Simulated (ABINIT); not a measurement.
Input of an ABINIT 10.8.3 (patched build) run:

Contents of run.abi:

```
# Datasets
ndtset 2

# Pseudopotentials
pp_dirpath "./"
pseudos "Nb.GGA_PBE-JTH.xml, As.GGA_PBE-JTH.xml"

# Structure
acell 3*1.0 Angstrom
rprim
    -1.7258500000     1.7258500000     5.8400000000
     1.7258500000    -1.7258500000     5.8400000000
     1.7258500000     1.7258500000    -5.8400000000
ntypat 2
znucl 41 33
natom 4
typat 1 1 2 2
xred
            1/2            0.0            1/2
            3/4            3/4            0.0
   0.9160000000   0.4160000000            1/2
   0.1660000000   0.1660000000            0.0

# Plane-wave basis
ecut 16.0
pawecutdg 32.0

# Exchange and correlation
ixc 11

# SCF cycle
nstep 80

# Output
iomode 3
prteig 0
prtebands 0
prtwf 0

# Dataset 1: electrons
kptopt1 1
ngkpt1 8 8 8
nshiftk1 1
shiftk1 0.0 0.0 0.0
nband1 34
occopt1 3
tsmear1 0.00183747
tolvrs1 1.0e-10
prtden1 1

# Dataset 2: positron in the electrons' density
positron2 1
ixcpositron2 1
getden2 1
kptopt2 0
nkpt2 1
kpt2 0.0 0.0 0.0
nband2 1
occopt2 2
occ2 1.0
posocc2 1.0
toldfe2 1.0e-7
nline2 10
nnsclo2 2
optforces2 0
optstress2 0
prtden2 0
```

Potentials or basis: JTH PAW PBE v2.0.

Command:

```bash
$ abinit run.abi > log 2>&1
```

Predict the positron lifetime, one positron a cell.

153 ps.

Predict the positron lifetime, core in the independent-particle model.

146 ps.

Predict the positron lifetime.

146 ps.

What does it give for the largest force?

0.300 eV/Å.

Predict the band gap on the k mesh.

none (metal or under the smearing width).

Stress tensor (GPa, compression positive):
```
2.72 0.00 0.00
0.00 2.72 0.00
0.00 0.00 3.63
```

Caveat: the PAW basis is incomplete for the positron.

The ABINIT run behind this (4 atoms in its input) took 4.4 min on one thread of Arm Neoverse V1. The host was shared with other jobs.
